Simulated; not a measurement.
**Li3Sb: LAPW beside PAW**

Does the method matter for Li3Sb? The same cell, functional and mesh are run with full-potential LAPW, PAW on the default files and datasets made for this crystal.

Computed with an electronic-structure code (DFT PBE, scalar-relativistic, unless a step's input says otherwise).

**1. The starting structure**

The structure is cubic, space group Fm-3m (No. 225). The conventional cell has a = 6.559 Å, b = 6.559 Å, c = 6.559 Å, α = 90.00°, β = 90.00°, γ = 90.00°. Around Li (site symmetry m-3m) lie 8 Li at 2.84 Å. Li (site symmetry -43m) has 4 Li at 2.84 Å and 4 Sb at 2.84 Å as nearest neighbours. Sb (site symmetry m-3m) is surrounded by 8 Li at 2.84 Å.

Coordinates:

```cif
data_structure
_symmetry_space_group_name_H-M 'P 1'
_symmetry_Int_Tables_number 1
_cell_length_a 4.6379
_cell_length_b 4.6379
_cell_length_c 4.6379
_cell_angle_alpha 60.000
_cell_angle_beta 60.000
_cell_angle_gamma 60.000
_cell_volume 70.54
loop_
_atom_site_label
_atom_site_type_symbol
_atom_site_fract_x
_atom_site_fract_y
_atom_site_fract_z
_atom_site_occupancy
Li1 Li 0.50000 0.50000 0.50000 1
Li2 Li 0.25000 0.25000 0.25000 1
Li3 Li 0.75000 0.75000 0.75000 1
Sb1 Sb 0.00000 0.00000 0.00000 1
```

Structure: COD 1011380, as refined from experiment and not relaxed.

Atoms are numbered in the order of the input: Li1, Li2, Li3, Sb4.

**2. Full-potential LAPW**

Contents of input.yaml:

```yaml
crystal:
  lattice:
    - [0.0, 3.2795, 3.2795]
    - [3.2795, 0.0, 3.2795]
    - [3.2795, 3.2795, 0.0]
  atoms:
    - { symbol: Li, position: [0.5, 0.5, 0.5] }
    - { symbol: Li, position: [0.25, 0.25, 0.25] }
    - { symbol: Li, position: [0.75, 0.75, 0.75] }
    - { symbol: Sb, position: [0.0, 0.0, 0.0] }
kpoints:
  mp_grid: { grid: [9, 9, 9] }
  band_path:
    path:
      - [0.0, 0.0, 0.0]
      - [0.5, 0.0, 0.5]
      - [0.625, 0.25, 0.625]
      - [0.375, 0.375, 0.75]
      - [0.0, 0.0, 0.0]
      - [0.5, 0.5, 0.5]
      - [0.5, 0.25, 0.75]
      - [0.5, 0.0, 0.5]
    npoints: 8
scf:
  occupations: { method: fermi_dirac, width: 0.05 }
hamiltonian:
  xc: pbe
  pseudopotentials: { kind: all_electron, lapw: { basis_error: 0.001 } }
output:
  forces: true
  stress: true
  eigenvalues: true
  populations: true
  dos: { projected: true, de: 0.2, e_range: [-14, 8] }
```

Log:

```text
Li: projections on atomic orbitals take those of the free atom 1s2 2s1, of charge +0.00 (hamiltonian.pseudopotentials.projection_atoms)
Sb: projections on atomic orbitals take those of the free atom 1s2 2s2 2p6 3s2 3p6 3d10 4s2 4p6 4d10 5s2 5p3, of charge +0.00 (hamiltonian.pseudopotentials.projection_atoms)
LAPW: plane waves up to 6.313 Å⁻¹, error target 1.0e-3 eV per atom; small_component_spin mean_spin; Li in spheres of 1.147 Å, 3 of its electrons in bands, Dirac shells []; Sb in spheres of 1.693 Å, 23 of its electrons in bands, Dirac shells []
Engine: dft
Pseudopotentials: kind: all_electron
Pseudopotential: Li, LAPW, valence charge 3, Koelling and Harmon's equation, gaussian nucleus
Pseudopotential: Sb, LAPW, valence charge 23, Koelling and Harmon's equation, gaussian nucleus
Functional definition: PBE
  parameter kappa = 0.804
  parameter beta = 0.06672455060314922
  exchange = pbe_x(kappa = kappa, mu = beta*pi^2/3)
  correlation = pbe_c(beta = beta)
Crystal: 4 atoms, lattice volume = 70.543 Å³
Basis set: ecut = 151.83556731286492 eV, 307 PW (Γ), exchange–correlation at level 2
Bands: 20, of which v1, the nominal top of the filled ones, is band 16 counted from 1 (15 counted from 0)
Symmetry: 48 space group operations
Space group: Fm-3m (ITA 225), of the structure as read, at distance tolerance 4.1e-5 Å
k-points: 35 of 729
Non-local potential: Li, projectors of the file, none
Non-local potential: Sb, projectors of the file, none
Initial density: superposition of atomic densities (chi_scale 0.1, normalization cell, long waves kept (reshape's long-wave potential 0.00 eV rms))
Initial wavefunctions: plane waves of lowest kinetic energy (no species holds an atomic orbital)
Functional: x = pbe(κ = 0.804, μ = 0.2195149727645171), c = pbe(β = 0.06672455060314922)
iter 1 solved again at ethr=6.93e-4 eV; its pass at ethr=1.00e-1 eV (dr2=2.22e-1 eV) is discarded
SCF iter   1: F=—  HF=-176984.884828 eV  |F-HF|=—  |Δ(HF+E_count)|=         —  Δρ=1.09e-2  dr2=2.22e-1  ethr=6.93e-4  ⟨swp⟩=2.2  Hψ=4676  notcnv=0
preconditioner: auto → none  [insulator: Δε(μ)=0.934 eV  Ē_g=7.502 eV  σ=0.050 eV  W_gap=1.00  n_scr=14 (ndim 8)  ℏωp=12.5 eV  f_vac=0.000  D(μ)=0.00/eV (n_scr^D=0)  ε∞_Penn≈3.8]
SCF iter   2: F=—  HF=-176984.824570 eV  |F-HF|=—  |Δ(HF+E_count)|=   6.03e-2  Δρ=3.96e-3  dr2=2.56e-2  ethr=6.93e-4  ⟨swp⟩=2.2  Hψ=2093  notcnv=0
iter 3 solved again at ethr=2.87e-6 eV; its pass at ethr=8.01e-5 eV (dr2=9.19e-4 eV) is discarded
SCF iter   3: F=—  HF=-176984.821641 eV  |F-HF|=—  |Δ(HF+E_count)|=   2.93e-3  Δρ=8.03e-4  dr2=9.15e-4  ethr=2.87e-6  ⟨swp⟩=2.0  Hψ=3458  notcnv=0
SCF iter   4: F=—  HF=-176984.821984 eV  |F-HF|=—  |Δ(HF+E_count)|=         —  Δρ=8.09e-5  dr2=3.84e-6  ethr=2.86e-6  ⟨swp⟩=2.0  Hψ=1962  notcnv=0
the basis was enlarged: its passes take 156.8 KiB over the memory plan, 1 of 1 planned eigensolver slots
SCF iter   5: F=—  HF=-176984.821993 eV  |F-HF|=—  |Δ(HF+E_count)|=   8.94e-6  Δρ=4.12e-5  dr2=2.60e-6  ethr=1.20e-8  ⟨swp⟩=3.0  Hψ=2084  notcnv=0
SCF iter   6: F=-176984.821992 eV  HF=-176984.821992 eV  |F-HF|=9.35e-8  |Δ(HF+E_count)|=   1.43e-6  Δρ=6.33e-6  dr2=2.42e-8  ethr=8.11e-9  ⟨swp⟩=2.0  Hψ=1961  notcnv=0
SCF 1 converged in 6 iterations: F = -176984.821992 eV  dr2 = 2.42e-8
NSCF: frozen V_eff on 57 k-points
SCF converged after 6 iterations
Free energy (F): -176984.821992 eV
Harris-Foulkes:  -176984.821992 eV  (|F-HF|=9.35e-8)
Internal energy: -176984.821981 eV  (E = F + TS)
E sigma→0 (E₀):  -176984.821986 eV
Entropy (-TS):   -0.000011 eV (-0.003 meV/atom)
Fermi energy:    6.949813 eV
--- Per-component energies (eV) ---
  E_band       = -1239.194623
  E_kinetic    = 186482.199442
  E_xc         = -4798.761233
  E_electrostatic = -358668.260190  (all electrons and nuclei)
  E_smearing   = -0.000011  (= −TS)
  E_closure    = 0.000000  (closes the sum)
  E_atoms      = -176972.418369  (free atoms, spherical and without spin; not in F)
  Σ components = -176984.821992   (vs F -176984.821992, Δ=0.00e0)
  Basis errors (estimates in eV, not in F): energy 3.6e-4 per atom: plane waves 3.4e-4 (1.8e-4 summed), levels above the bands 3.8e-32, relativity 6.0e-9, radial functions 2.3e-5, core shells 1.6e-11; eigenvalues (radial functions only) 2.4e-6; not estimated: angular momenta, meshes, grids; target (lapw.basis_error) 1.0e-3; muffin-tin radii Li 1.147 Å, Sb 1.693 Å
--- Forces (eV/Å), atoms counted from 1 ---
  atom   1  Li    -0.00000000     0.00000000     0.00000000
  atom   2  Li    -0.00000000     0.00000000     0.00000000
  atom   3  Li    -0.00000000     0.00000000     0.00000000
  atom   4  Sb    -0.00000000     0.00000000    -0.00000000
  max |Σ_I F_I| component: 1.39e-17 eV/Å
--- Stress (GPa, compression-positive) ---
       -0.126162      -0.000000       0.000000
       -0.000000      -0.126162       0.000000
        0.000000       0.000000      -0.126162
  P = ⅓ Tr σ = -0.1262 GPa (-1.262 kbar)
--- Band table (eV; the first three rows and the last of 35) ---
  k-point 0: bands = ["-136.5533", "-89.5184", "-89.5184", "-89.5184", "-40.3725", "-39.5000", "-39.4916", "-21.3319", "-21.3319", "-21.3319", "-21.3205", "-21.3205", "-2.7374", "6.5443", "6.5443", "6.5443", "8.8098", "9.5315", "9.5315", "9.5315"]
  k-point 1: bands = ["-136.5533", "-89.5184", "-89.5184", "-89.5184", "-40.3724", "-39.4998", "-39.4918", "-21.3318", "-21.3318", "-21.3318", "-21.3205", "-21.3205", "-2.6737", "5.7118", "6.4302", "6.4302", "9.0284", "9.7385", "9.7385", "10.2088"]
  k-point 2: bands = ["-136.5533", "-89.5184", "-89.5184", "-89.5184", "-40.3723", "-39.4991", "-39.4925", "-21.3314", "-21.3314", "-21.3313", "-21.3205", "-21.3205", "-2.4984", "4.4473", "6.2045", "6.2045", "8.9932", "9.6523", "9.6523", "11.2231"]
  k-point 34: bands = ["-136.5533", "-89.5184", "-89.5184", "-89.5184", "-40.3720", "-39.4962", "-39.4955", "-21.3307", "-21.3303", "-21.3293", "-21.3208", "-21.3199", "-1.8136", "3.5219", "3.8477", "4.2770", "9.1967", "10.0096", "11.1936", "12.2463"]
--- Löwdin populations: 4 sites ---
  site symbol       q [e]
     0     Li      2.4348
     1     Li      2.4457
     2     Li      2.4457
     3     Sb     52.4101
  spilling = 0.004395 (of n_electrons = 60.000000)
```

Run time: 8.5 s. Hardware: 1 thread, shared host.

Read from it: pressure -0.13 GPa; gap 0.71 eV, indirect from K–Γ to X.

Levels at the path's labelled points, in eV from the valence-band top:

```tsv
point	band 13	band 14	band 15	band 16	band 17	band 18	band 19
Γ	-9.29	-0.01	-0.01	-0.01	2.26	2.98	2.98
X	-8.35	-3.34	-2.15	-2.15	0.71	3.01	6.97
U	-8.37	-3.06	-2.93	-1.77	1.51	4.34	5.24
K	-8.37	-3.06	-2.93	-1.77	1.51	4.34	5.24
Γ	-9.29	-0.01	-0.01	-0.01	2.26	2.98	2.98
L	-8.61	-3.81	-0.65	-0.65	2.23	2.23	2.32
W	-8.34	-2.84	-2.84	-2.49	2.86	3.37	5.02
X	-8.35	-3.34	-2.15	-2.15	0.71	3.01	6.97
```

States per cell in windows of 1 eV (zero at the valence-band top; grid of 0.20 eV, so sharp peaks spill over the borders):

```tsv
from	to	total	Sb 5p	Li 2s	Sb 5s
-10	-9	0.25	0.00	0.11	0.14
-9	-8	1.75	0.00	0.31	1.43
-8	-7	0.00	0.00	0.00	0.00
-7	-6	0.00	0.00	0.00	0.00
-6	-5	0.00	0.00	0.00	0.00
-5	-4	0.00	0.00	0.00	0.00
-4	-3	1.47	0.97	0.43	0.04
-3	-2	1.75	1.35	0.29	0.04
-2	-1	1.99	1.69	0.15	0.02
-1	0	0.78	0.71	0.02	0.01
0	1	0.04	0.00	0.04	0.00
1	2	0.70	0.04	0.47	0.03
2	3	1.99	0.09	0.79	0.13
3	4	2.15	0.17	0.81	0.04
4	5	1.57	0.14	0.41	0.02
```

**3. PAW on the default files**

input.yaml: that of step 2 with these lines changed.

```diff
@@ -27,3 +27,3 @@
   xc: pbe
-  pseudopotentials: { kind: all_electron, lapw: { basis_error: 0.001 } }
+  pseudopotentials: { kind: paw }
 output:
@@ -32,3 +32,5 @@
   eigenvalues: true
+  efg: { contact_densities: true }
   populations: true
+  bader: true
   dos: { projected: true, de: 0.2, e_range: [-14, 8] }
```

Log, shortened:

```text
Sb: output.efg is read without spin–orbit coupling, which moves field gradients at and beside such atoms by some per cent and up to a factor of two; PAW files take it under magnetization.noncollinear and magnetization.spin_orbit
[...]
Pseudopotentials: kind: paw
Pseudopotential: Li, paw, valence charge 3, recommended cutoff 420 eV (normal)
Pseudopotential: Sb, paw, valence charge 15, recommended cutoff 420 eV (normal)
[... 1 set-up line as earlier in the session ...]
[...]
Crystal: 4 atoms, lattice volume = 70.543 Å³
Basis set: ecut = 420 eV, 1411 PW (Γ), exchange–correlation on 64×64×64 points (8 copies of the dense FFT grid, shifted against one another)
Bands: 16, of which v1, the nominal top of the filled ones, is band 12 counted from 1 (11 counted from 0)
[... 2 set-up lines as earlier in the session ...]
k-points: 35 of 729
[...]
  atom   3  Li V_zz =    -0.000000   η = 0.0000   by run symmetry: forbidden
            electrostatic potential = -167.393869 V   contact ρ = 94.515617 e/Å³
  atom   4  Sb V_zz =    -0.000000   η = 0.0000   by run symmetry: forbidden
            electrostatic potential = -8405.027302 V   contact ρ = 1350046.676294 e/Å³
--- Band table (eV; the first three rows and the last of 35) ---
  k-point 0: bands = ["-41.4092", "-40.5368", "-40.5283", "-22.3625", "-22.3625", "-22.3625", "-22.3510", "-22.3510", "-3.7713", "5.5117", "5.5117", "5.5117", "7.7752", "8.4991", "8.4991", "8.4991"]
[...]
--- Löwdin populations: 4 sites ---
  site symbol       q [e]
     0     Li      2.4260
     1     Li      2.4456
     2     Li      2.4456
     3     Sb     16.4008
  spilling = 0.011752 (of n_electrons = 24.000000)
--- Bader charges: 4 sites ---
  site symbol  charge [e]  shift [e]
     0     Li      0.8512     0.0001
     1     Li      0.8315     0.0005
     2     Li      0.8315     0.0005
     3     Sb     -2.5142     0.0011
  estimated error of the sums over rays = 7.4e-5 e
```

It took 30 s on 1 thread, shared host.

Read from it: pressure -0.13 GPa; gap 0.71 eV, indirect from K–Γ to X.

```tsv
atom	Bader charge (e)	basin volume (Å³)
Li1	+0.85	4.52
Li2	+0.83	3.98
Sb4	-2.51	58.06
```

**4. Datasets made for this crystal**

input.yaml: that of step 3 with these lines changed.

```diff
@@ -27,3 +27,3 @@
   xc: pbe
-  pseudopotentials: { kind: paw }
+  pseudopotentials: { kind: all_electron, datasets: crystal }
 output:
@@ -33,4 +33 @@
   efg: { contact_densities: true }
-  populations: true
-  bader: true
-  dos: { projected: true, de: 0.2, e_range: [-14, 8] }
```

Log, shortened:

```text
[...]
Sb: output.efg is read without spin–orbit coupling, which moves field gradients at and beside such atoms by some per cent and up to a factor of two; PAW files take it under magnetization.noncollinear and magnetization.spin_orbit
[...]
[... 1 set-up line as earlier in the session ...]
Pseudopotential: Li, paw, valence charge 3, recommended cutoff 140 eV (normal), Koelling and Harmon's equation, gaussian nucleus
Pseudopotential: Sb, paw, valence charge 15, recommended cutoff 140 eV (normal), Koelling and Harmon's equation, gaussian nucleus
[... 1 set-up line as earlier in the session ...]
[...]
Crystal: 4 atoms, lattice volume = 70.543 Å³
Basis set: ecut = 140 eV, 283 PW (Γ), exchange–correlation on 48×48×48 points (8 copies of the dense FFT grid, shifted against one another)
Bands: 8, of which v1, the nominal top of the filled ones, is band 4 counted from 1 (3 counted from 0)
[... 1 set-up line as earlier in the session ...]
[...]
       -0.000000       0.000000      -0.130017
  P = ⅓ Tr σ = -0.1300 GPa (-1.300 kbar)
  It holds what live shells' own plane waves past their cutoff add
--- PAW observables at the nuclei: V_zz in 10²¹ V/m², potentials from the cell's mean, atoms counted from 1 ---
  atom   1  Li V_zz =    -0.000000   η = 0.0000   by run symmetry: forbidden
            electrostatic potential = -166.401104 V   contact ρ = 94.396273 e/Å³
  atom   2  Li V_zz =    -0.000000   η = 0.0000   by run symmetry: forbidden
            electrostatic potential = -167.400506 V   contact ρ = 94.521991 e/Å³
  atom   3  Li V_zz =    -0.000000   η = 0.0000   by run symmetry: forbidden
            electrostatic potential = -167.400506 V   contact ρ = 94.521991 e/Å³
  atom   4  Sb V_zz =    -0.000000   η = 0.0000   by run symmetry: forbidden
            electrostatic potential = -8404.992685 V   contact ρ = 1349931.764535 e/Å³
--- Band table (eV; the first three rows and the last of 35) ---
  k-point 0: bands = ["-2.7374", "6.5442", "6.5442", "6.5442", "8.8099", "9.5316"]
[...]
```

Wall time 14 s (1 thread, shared host).

This run gives: pressure -0.13 GPa; gap 0.71 eV, indirect from K–Γ to X.

```tsv
atom	contact density (e/Å³)
Li1	94.39627
Li2	94.52199
Sb4	1349932
```

**5. The methods compared**

Highest filled and lowest empty level at the labelled points (eV from each run's valence-band top):

```tsv
point	LAPW top	LAPW bottom	PAW top	PAW bottom	crystal datasets top	crystal datasets bottom
Γ	-0.01	2.26	-0.01	2.26	-0.01	2.26
X	-2.15	0.71	-2.15	0.71	-2.15	0.71
U	-1.77	1.51	-1.77	1.51	-1.77	1.51
K	-1.77	1.51	-1.77	1.51	-1.77	1.51
Γ	-0.01	2.26	-0.01	2.26	-0.01	2.26
L	-0.65	2.23	-0.65	2.23	-0.65	2.23
W	-2.49	2.86	-2.49	2.86	-2.49	2.86
X	-2.15	0.71	-2.15	0.71	-2.15	0.71
```

| method | pressure (GPa) | gap (eV) | SCF cycles, all passes |
| --- | --- | --- | --- |
| LAPW | -0.13 | 0.71 | 6 |
| PAW | -0.13 | 0.71 | 7 |
| crystal datasets | -0.13 | 0.71 | 7 |

**6. Outcome**

```
           quantity                                              value
           pressure  LAPW -0.13, PAW -0.13, crystal datasets -0.13 GPa
         gap (LAPW)                    0.71 eV, indirect from K–Γ to X
Bader charges (PAW)                  Li1 +0.85, Li2 +0.83, Sb4 -2.51 e
```

In words: The pressure is within half a GPa of zero, so the volume is close to equilibrium at this level. A gap opens: 0.71 eV, indirect from K–Γ to X. Spin-orbit coupling is left out, though the cell holds Sb; it can shift such gaps by tenths of an eV. The top eV of the valence band is mostly Sb 5p (96 % of the projected weight). The projection holds only the free atom's occupied shells (Li 2s, Sb 5s, Sb 5p in this range). PAW lies less than 0.01 GPa from LAPW in pressure and less than 0.01 eV in the gap.
